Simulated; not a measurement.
The cell is COD entry 1527436, as deposited and not checked against the literature; nothing was relaxed.

An input for VRu: DFT, PBE, all-electron PAW with datasets made for the crystal, scalar-relativistic.

Command: `dft run input.yaml --threads 1 --pin off --max-ram 3072MiB --backend cpu --events-out ev --progress --plain --runs-dir out` The run took 110 s on 1 thread of Arm Neoverse V1, on a shared host, peak memory 1.1 GiB.

```yaml
crystal:
  lattice:
    - [2.96, 0.0, 0.0]
    - [0.0, 2.96, 0.0]
    - [0.0, 0.0, 3.09]
  atoms:
    - { symbol: V, position: [0.5, 0.5, 0.5], spin: 1.5 }
    - { symbol: Ru, position: [0.0, 0.0, 0.0] }
magnetization:
  spin_polarized: true
kpoints:
  mp_grid: { grid: [12, 12, 12] }
  band_path:
    path:
      - [0.0, 0.0, 0.0]
      - [0.0, 0.5, 0.0]
      - [0.5, 0.5, 0.0]
      - [0.0, 0.0, 0.0]
      - [0.0, 0.0, 0.5]
      - [0.0, 0.5, 0.5]
      - [0.5, 0.5, 0.5]
      - [0.0, 0.0, 0.5]
      - [0.0, 0.5, 0.0]
    npoints: 8
scf:
  occupations: { method: fermi_dirac, width: 0.03 }
hamiltonian:
  xc: pbe
  pseudopotentials: { kind: all_electron, datasets: crystal }
output:
  forces: true
  stress: true
  eigenvalues: true
  efg: { contact_densities: true }
```

Set-up and iterations as logged by the program (the results part is left out, to be predicted):

```
hamiltonian.pseudopotentials.datasets: crystal makes datasets for this crystal and solves the spheres of its atoms anew in each pass: cutoff 300.0 eV, the density's 1200.0 eV; for an error of 0.50 meV an atom under PBE, 1.0 meV for the cell; an energy difference from a run of another recipe may be off by several times the error for the cell, under r2SCAN by more, where some 0.1 meV an atom stays at smaller errors; V in spheres of 1.286 Å, 13 of its electrons in bands; Ru in spheres of 1.312 Å, 16 of its electrons in bands
band count auto-derived: 21 (N_el = 29.0; filled up to band 15; 20 by the electrons, moments and atoms)
Engine: dft
Pseudopotentials: kind: all_electron
Pseudopotential: V, paw, valence charge 13, recommended cutoff 300 eV (normal), Koelling and Harmon's equation, gaussian nucleus
Pseudopotential: Ru, paw, valence charge 16, recommended cutoff 300 eV (normal), Koelling and Harmon's equation, gaussian nucleus
Functional definition: PBE
  parameter kappa = 0.804
  parameter beta = 0.06672455060314922
  exchange = pbe_x(kappa = kappa, mu = beta*pi^2/3)
  correlation = pbe_c(beta = beta)
a search for the magnetic state begins, with frozen cores and fixed partial waves. It gives no result and prints no iterations
the search for the magnetic state of this step took 12 SCF iterations with frozen cores. It stayed in its first state, in which the spheres begin
Crystal: 2 atoms, lattice volume = 27.073 Å³
Basis set: ecut = 300 eV, 321 PW (Γ), exchange–correlation on 36×36×36 points (8 copies of the dense FFT grid, shifted against one another)
Bands: 21, of which v1, the nominal top of the filled ones, is band 15 counted from 1 (14 counted from 0)
Symmetry: 16 space group operations
Space group: P4/mmm (ITA 123), of the structure as read, at distance tolerance 3.0e-5 Å
Magnetic group: BNS 123.339 (UNI 999), of the structure as read, at distance tolerance 3.0e-5 Å
k-points: 196 of 1728
Non-local potential: V, projectors of the file, l = 0: 2, l = 1: 2, l = 2: 2
Non-local potential: Ru, projectors of the file, l = 0: 2, l = 1: 2, l = 2: 2
PAW form: soft (Blöchl's): semilocal exchange-correlation on the pseudo side does not see the compensation charge
PAW one-centre angular grid: V, 590 points (default); XC on its mesh's 1923 points in the sphere
PAW one-centre angular grid: Ru, 590 points (default); XC on its mesh's 1865 points in the sphere
Initial density: read from a saved state, or passed on in memory by an earlier SCF of this step, an earlier step, the calling program or the single point that the run made first
Starting moments: Σ|m| = 1.5 μB on 1 of 2 sites; this step starts from the density that it was given
Initial wavefunctions: pseudopotential atomic-orbital guess
Functional: x = pbe(κ = 0.804, μ = 0.2195149727645171), c = pbe(β = 0.06672455060314922)
iter 1 solved again at ethr=4.00e-5 eV; its pass at ethr=1.00e-1 eV (dr2=1.16e-2 eV) is discarded
SCF iter   1: F=—  HF=-149127.740157 eV  |F-HF|=—  |Δ(HF+E_count)|=         —  Δρ=6.67e-3 (↑6.67e-3 ↓5.96e-3)  dr2=1.65e-2  dr2_m=4.02e-5  β_m=0.30  ethr=4.00e-5  ⟨swp⟩=4.1  Hψ=48318  notcnv=0
SCF iter   2: F=—  HF=-149127.729946 eV  |F-HF|=—  |Δ(HF+E_count)|=   1.02e-2  Δρ=9.62e-3 (↑9.62e-3 ↓7.65e-3)  dr2=7.69e-2  dr2_m=2.63e-4  β_m=0.44  ethr=4.00e-5  ⟨swp⟩=3.0  Hψ=17404  notcnv=0
SCF iter   3: F=—  HF=-149127.783010 eV  |F-HF|=—  |Δ(HF+E_count)|=   5.31e-2  Δρ=2.34e-2 (↑2.34e-2 ↓2.04e-2)  dr2=8.26e-1  dr2_m=6.55e-4  β_m=0.14  ethr=4.00e-5  ⟨swp⟩=3.7  Hψ=23703  notcnv=0  recentre
SCF iter   4: F=—  HF=-149127.720429 eV  |F-HF|=—  |Δ(HF+E_count)|=   6.26e-2  Δρ=2.90e-3 (↑2.90e-3 ↓2.55e-3)  dr2=3.15e-3  dr2_m=1.09e-5  β_m=0.30  ethr=4.00e-5  ⟨swp⟩=3.6  Hψ=22306  notcnv=0
iter 5 solved again at ethr=3.93e-7 eV; its pass at ethr=1.08e-5 eV (dr2=1.14e-4 eV) is discarded
SCF iter   5: F=—  HF=-149127.720138 eV  |F-HF|=—  |Δ(HF+E_count)|=   2.91e-4  Δρ=4.21e-4 (↑4.21e-4 ↓3.24e-4)  dr2=1.17e-4  dr2_m=2.59e-6  β_m=0.30  ethr=3.93e-7  ⟨swp⟩=2.6  Hψ=32345  notcnv=0  defer=1
SCF iter   6: F=—  HF=-149127.720137 eV  |F-HF|=—  |Δ(HF+E_count)|=   6.25e-7  Δρ=2.73e-4 (↑2.73e-4 ↓1.89e-4)  dr2=3.80e-5  dr2_m=1.95e-6  β_m=0.55  ethr=3.93e-7  ⟨swp⟩=2.0  Hψ=14134  notcnv=0  defer=1
SCF iter   7: F=—  HF=-149127.720158 eV  |F-HF|=—  |Δ(HF+E_count)|=   2.09e-5  Δρ=1.65e-4 (↑1.65e-4 ↓5.59e-5)  dr2=7.99e-6  dr2_m=1.62e-6  β_m=0.54  ethr=1.31e-7  ⟨swp⟩=2.4  Hψ=14303  notcnv=0
SCF iter   8: F=—  HF=-149127.720157 eV  |F-HF|=—  |Δ(HF+E_count)|=   9.04e-7  Δρ=7.75e-5 (↑7.75e-5 ↓5.69e-5)  dr2=2.74e-7  dr2_m=1.07e-6  β_m=0.77  ethr=2.76e-8  ⟨swp⟩=3.0  Hψ=16010  notcnv=0
SCF iter   9: F=—  HF=-149127.720159 eV  |F-HF|=—  |Δ(HF+E_count)|=   1.46e-6  Δρ=9.01e-5 (↑9.01e-5 ↓4.62e-5)  dr2=2.76e-6  dr2_m=7.48e-7  β_m=0.77  ethr=9.44e-10  ⟨swp⟩=3.0  Hψ=18536  notcnv=0
SCF iter  10: F=—  HF=-149127.720160 eV  |F-HF|=—  |Δ(HF+E_count)|=   7.26e-7  Δρ=4.83e-5 (↑4.83e-5 ↓3.71e-5)  dr2=4.05e-7  dr2_m=3.06e-7  β_m=0.88  ethr=9.44e-10  ⟨swp⟩=3.2  Hψ=17054  notcnv=0
SCF iter  11: F=—  HF=-149127.720160 eV  |F-HF|=—  |Δ(HF+E_count)|=   5.25e-7  Δρ=2.49e-5 (↑2.49e-5 ↓2.47e-5)  dr2=7.00e-7  dr2_m=1.88e-8  β_m=0.80  ethr=9.44e-10  ⟨swp⟩=3.4  Hψ=18601  notcnv=0
SCF iter  12: F=—  HF=-149127.720160 eV  |F-HF|=—  |Δ(HF+E_count)|=   8.00e-8  Δρ=1.85e-5 (↑1.85e-5 ↓7.87e-6)  dr2=2.13e-7  dr2_m=1.46e-8  β_m=0.89  ethr=9.44e-10  ⟨swp⟩=3.0  Hψ=17110  notcnv=0
SCF iter  13: F=—  HF=-149127.720160 eV  |F-HF|=—  |Δ(HF+E_count)|=   9.49e-9  Δρ=4.70e-6 (↑4.70e-6 ↓4.57e-6)  dr2=1.23e-8  dr2_m=2.30e-9  β_m=0.91  ethr=7.34e-10  ⟨swp⟩=2.1  Hψ=14157  notcnv=0
SCF iter  14: F=-149127.720160 eV  HF=-149127.720160 eV  |F-HF|=2.24e-9  |Δ(HF+E_count)|=   3.06e-9  Δρ=1.91e-6 (↑1.91e-6 ↓1.86e-6)  dr2=3.28e-9  dr2_m=2.40e-10  ethr=4.23e-11  ⟨swp⟩=3.0  Hψ=15845  notcnv=0
```

(1) What pressure will this run report?

(2) What moment will the cell end with?

(3) Is there a band gap?

## Answers

(1) 1.22 GPa (positive in compression).

(2) 0.54 μB.

(3) none: bands cross the Fermi level, a metal.
